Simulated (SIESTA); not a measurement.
The system is Sb.

```
CELL_PARAMETERS angstrom
2.15420 1.24373 3.75800
-2.15420 1.24373 3.75800
0.00000 -2.48746 3.75800
ATOMIC_POSITIONS crystal
Sb 0.76651 0.76651 0.76651
Sb 0.23349 0.23349 0.23349
```

```yaml
Program: SIESTA 5.4.2
Task: relaxation of cell and atoms
Functional: BLYP
Potentials_or_basis: PseudoDojo 0.4 standard (PBE files)
Basis: DZP (energy shift 0.003 Ry; two zetas on semicore shells)
Grid_cutoff: 500 Ry
Energy_shift: 0.003 Ry
k_mesh: 8 × 8 × 8
Occupations: fermi-dirac, width 0.05 eV
Spin: no spin polarisation
```

At the start: pressure 7.9 GPa; volume 30.21 Å³/atom.

Task: How do energy, volume and symmetry change on relaxing?

Result: Over 14 steps the energy falls by 108.7 meV/atom and the volume is 36.34 Å³/atom (+20.3 %); space group R-3m (No. 166, to 0.05 Å).

The path:
```
step  energy change (eV)  largest force (eV/Å)  pressure (GPa)  volume (Å³)
   1              0.0000                0.3561            7.86        60.41
   2             -0.0842                0.1444            5.54        62.36
   3             -0.1857                0.2710            0.86        67.73
   4             -0.1916                0.3023            0.25        68.82
   5             -0.1981                0.2792           -0.31        70.09
   6             -0.2047                0.1825           -0.48        71.08
   7             -0.2093                0.0223           -0.30        71.62
   8             -0.2105                0.0274           -0.08        71.40
   9             -0.2116                0.0577            0.16        71.03
  10             -0.2127                0.0674            0.38        70.82
  11             -0.2145                0.0555            0.40        70.99
  12             -0.2168                0.0174            0.24        71.81
  13             -0.2173                0.0017            0.09        72.38
  14             -0.2174                0.0011            0.01        72.69
```

Final structure:
```yaml
crystal:
  lattice:
    - [2.24449, 1.29586, 4.16515]
    - [-2.24449, 1.29586, 4.16515]
    - [0.00000, -2.59172, 4.16515]
  atoms:
    - { symbol: Sb, position: [0.77176, 0.77176, 0.77176] }
    - { symbol: Sb, position: [0.22824, 0.22824, 0.22824] }
```

Caveat: the volume moved by over 15 %; the potentials were made for another functional, which shifts forces and pressure; the basis of atomic orbitals isn't converged, which shifts pressures, moduli and gaps.

Cost: the BLYP cell relaxation behind this (2 atoms in its input) took 3.8 min on one thread of Arm Neoverse V2. The host was shared with other jobs, which can slow a run.
